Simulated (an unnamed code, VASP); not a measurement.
Two plane-wave programs on Cr

```
Cr
1.0
    -1.43801    1.43801    1.43801
     1.43801   -1.43801    1.43801
     1.43801    1.43801   -1.43801
Cr
1
Direct
  0.00000 0.00000 0.00000
```

Alike in both runs: task single point; functional PBE; k mesh 20 × 20 × 20; occupations gaussian, width 0.1 eV; no spin polarisation.

|  | VASP | unnamed code |
| --- | --- | --- |
| version | VASP 6.6.1 | unnamed code |
| potentials or method | VASP PAW PBE potentials, release 64 (Cr_pv) | scalar-relativistic, plane waves, PAW |
| plane-wave cutoff (eV) | 520 | 420 |
| valence electrons in the cell | 12 | 14 |

The unnamed code gave:

* gap on the k mesh at the Fermi level (eV): none
* pressure (GPa): -7.2

Task: Estimate VASP's values.

Result: gap on the k mesh at the Fermi level (eV): none; pressure (GPa): -7.6.

A gap of «none» marks a metal or a gap that the smearing closes. The two sets of potentials don't hold the same shells in valence.

Caveats: the run has no spin polarisation. Spin polarisation is off, so any magnetic state and its effect on volume and gap are missing.

Cost of the runs:

- unnamed code: 1.7 s of wall time on 1 thread of an Arm Neoverse V2, started by `dft run input.yaml --threads 1 --pin off --max-ram 2560MiB --backend cpu --events-out ev --progress --plain --runs-dir out`.

Each run was timed once on a host shared with other jobs, which can slow it. A time includes anything else that the run computed. The unnamed code was a development build.
